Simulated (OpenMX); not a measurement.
Ni3Se2:

```
Se Ni
1.0
     3.01509    1.74076    2.42004
    -3.01509    1.74076    2.42004
     0.00000   -3.48153    2.42004
Se Ni
2 3
Direct
  0.75000 0.75000 0.75000
  0.25000 0.25000 0.25000
  0.25000 0.75000 0.50000
  0.75000 0.50000 0.25000
  0.50000 0.25000 0.75000
```

* Program: OpenMX 3.8.5
* Task: single point
* Functional: PBE
* Potentials or basis: OpenMX 2013 PBE set, Se7.0-s3p2d2, Ni6.0H-s3p2d2, grid cutoff 500 Ry
* k mesh: 7 × 7 × 7
* Occupations: fermi-dirac, width 0.05 eV
* Spin: collinear spin, ferromagnetic start
* Starting moments: [0.0, 0.0, 1.0, 1.0, 1.0] μB

On this cell: pressure 5.8 GPa; largest force 0.999 eV/Å; net moment 0.00 μB per cell; band gap on the k mesh none (metal or under the smearing width).

The same run follows on a disturbed copy (atoms moved at random, drawn with an rms of 0.05 Å):

```xyz
5
Lattice="3.0151 1.7408 2.4200 -3.0151 1.7408 2.4200 0.0000 -3.4815 2.4200" Properties=species:S:1:pos:R:3 pbc="T T T"
Se   -0.0116   -0.0594    5.4467
Se    0.0232    0.0197    1.7997
Ni   -1.4908    0.0114    3.6308
Ni    0.7429    1.2996    3.5632
Ni    0.7421   -1.2975    3.6518
```

Question: What changes?

Answer: The energy (extrapolated to zero smearing) moves by +15.7 meV/atom; pressure 6.3 GPa; largest force 1.413 eV/Å; net moment 0.00 μB per cell; band gap on the k mesh none (metal or under the smearing width).

Forces in eV/Å, atoms in the order of the input:
```
Se   0.100  0.968  1.025
Se  -0.395 -0.579 -1.152
Ni  -0.526 -0.214 -0.256
Ni   0.492 -0.088  1.087
Ni   0.325 -0.072 -0.671
```

Caveats: the cell's inner coordinates are idealised or old, which leaves forces on the atoms; the basis of atomic orbitals isn't converged, which shifts pressures, moduli and gaps.

Timing: of two timed runs behind this (PBE single point; inputs of 5 atoms), the shorter took 12 min of wall time and the longer 14 min, on one thread of Arm Neoverse V1. Launch command: `openmx Ni3Se2.dat -nt 1 > Ni3Se2.std`. The hosts were shared with other jobs, which can slow a run.
